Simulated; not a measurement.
The system is ZrO2.

```
Zr O
1.0
     5.14870    0.00000    0.00000
     0.00000    5.20230    0.00000
    -0.84776    0.00000    5.25516
Zr O
4 8
Direct
  0.27620 0.46030 0.70900
  0.72380 0.96030 0.79100
  0.72380 0.53970 0.29100
  0.27620 0.03970 0.20900
  0.06940 0.16850 0.84630
  0.93060 0.66850 0.65370
  0.93060 0.83150 0.15370
  0.06940 0.33150 0.34630
  0.44900 0.74410 0.97920
  0.55100 0.24410 0.52080
  0.55100 0.25590 0.02080
  0.44900 0.75590 0.47920
```

- Program: an electronic-structure code
- Task: relaxation of cell and atoms
- Functional: RPBE
- Dispersion: D3(BJ)
- Potentials or basis: built-in PAW
- Cutoff: 420 eV (not typed: the program's choice for these potentials)
- k mesh: 5 × 5 × 5
- Occupations: fermi-dirac, width 0.05 eV
- Spin: no spin polarisation

At the start: volume 11.73 Å³/atom.

Task: How do energy, volume and symmetry change on relaxing?

Result: It ends after 24 steps and the volume is 10.13 Å³/atom (-13.6 %); space group P2_1/c (No. 14, to 0.05 Å).

The path:
```csv
step,energy change (eV),largest force (eV/Å),volume (Å³)
1,0.0000,0.3620,140.76
2,-0.3292,0.3941,131.37
3,-0.3847,0.2019,132.73
4,-0.5355,0.3591,133.02
5,-0.6824,0.4370,129.69
6,-0.7464,0.4398,122.39
7,-0.8460,0.2298,124.12
8,-0.8635,0.0985,123.33
9,-0.8650,0.0072,123.15
10,-0.8656,0.0016,123.03
11,-0.8407,0.0026,123.03
12,-0.8467,0.0033,122.21
13,-0.8478,0.0112,121.97
14,-0.8482,0.0123,121.88
15,-0.8480,0.0019,121.94
16,-0.8453,0.0023,121.94
17,-0.8468,0.0038,121.73
18,-0.8473,0.0117,121.60
19,-0.8472,0.0104,121.64
20,-0.8464,0.0103,121.64
21,-0.8467,0.0011,121.58
22,-0.8468,0.0138,121.58
23,-0.8469,0.0003,121.56
24,-0.8464,0.0002,121.56
```

Final structure:
```
CELL_PARAMETERS angstrom
4.93628 0.00000 0.39288
0.00000 5.19967 0.00000
-0.41178 0.00000 4.70330
ATOMIC_POSITIONS crystal
Zr 0.26795 0.46892 0.74741
Zr 0.73205 0.96892 0.75259
Zr 0.73205 0.53108 0.25259
Zr 0.26795 0.03108 0.24741
O 0.11508 0.09368 0.75284
O 0.88492 0.59368 0.74716
O 0.88492 0.90632 0.24716
O 0.11508 0.40632 0.25284
O 0.44862 0.74893 0.99958
O 0.55138 0.24893 0.50042
O 0.55138 0.25107 0.00042
O 0.44862 0.75107 0.49958
```

Caveat: the plane-wave basis is chosen anew once the cell has moved, so the energies of steps on either side of that aren't comparable; the pressure holds a Pulay correction of +0.7 GPa for the finite cutoff; the volume moved by -14 % from the deposited cell, more than functionals usually miss; the PAW data sets come from PBE, with cores solved anew for the run's functional, which leaves a small shift of forces and pressure.

Run time: the RPBE+D3(BJ) cell relaxation behind this (12 atoms in its input) needed 2.2 min of wall time on 4 threads of Arm Neoverse V2, with a peak memory of 0.67 GiB. Launch command: `dft run input.yaml --threads 4 --pin off --max-ram 11264MiB --backend cpu --events-out ev --progress --plain --runs-dir out`. The host was shared with other jobs. The program was a development build.
